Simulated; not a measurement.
The system is YbC2.

```
Yb C
1.0
    -1.90792    1.90792    3.21379
     1.90792   -1.90792    3.21379
     1.90792    1.90792   -3.21379
Yb C
1 2
Direct
  0.00000 0.00000 0.00000
  0.40192 0.40192 0.00000
  0.59808 0.59808 0.00000
```

The cell comes from a database or a generator and needn't be the stable form of this composition.

```yaml
Program: an electronic-structure code
Task: single point
Functional: PBE
Potentials_or_basis: built-in PAW
Cutoff: "420 eV (not typed: the program's choice for these potentials)"
k_mesh: 10 × 10 × 10
Occupations: fermi-dirac, width 0.05 eV
Spin: collinear spin, ferromagnetic start
Starting_moments: "[1.0, 0.0, 0.0] μB"
```

On this cell: pressure -3.6 GPa; largest force 1.506 eV/Å; net moment 0.06 μB per cell; site moments Yb +0.06; C -0.00 μB; band gap on the k mesh none (metal or under the smearing width).

The same run follows on a disturbed copy (atoms moved at random, drawn with an rms of 0.05 Å):

```xyz
3
Lattice="-1.9079 1.9079 3.2138 1.9079 -1.9079 3.2138 1.9079 1.9079 -3.2138" Properties=species:S:1:pos:R:3 pbc="T T T"
Yb    0.0099    0.0163    0.0242
C     0.0428   -0.0423    2.5960
C    -0.0104   -0.0100    3.8732
```

What changes?

The energy (extrapolated to zero smearing) moves by -2.1 meV/atom; pressure -5.3 GPa; largest force 0.343 eV/Å; net moment 0.06 μB per cell; site moments Yb +0.07; C -0.00 μB; band gap on the k mesh none (metal or under the smearing width).

Forces in eV/Å, atoms in the order of the input:
```
Yb   0.022 -0.145 -0.016
C   -0.161  0.164 -0.254
C    0.139 -0.019  0.270
```

Stress tensor (GPa, compression positive):
```
-3.97 -0.06 -0.51
-0.06 -3.98  0.31
-0.51  0.31 -8.04
```

Caveats: spin-orbit coupling is left out, which moves the levels of the heavy elements; without U or exact exchange the f levels are misplaced, which can close gaps and shift moments and volumes; the starting moments weren't kept; forces of over 1 eV/Å show positions far from the minimum, so gaps and moduli don't describe the material at rest (some runs).

Timing: of two timed runs behind this (PBE single point; inputs of 3 atoms), the shorter took 12 s of wall time and the longer 87 s, on 2 threads of Arm Neoverse V2. Launch command: `dft run input.yaml --threads 2 --pin off --max-ram 5120MiB --backend cpu --events-out ev --progress --plain --runs-dir out`. The hosts were shared, and the program was a development build.
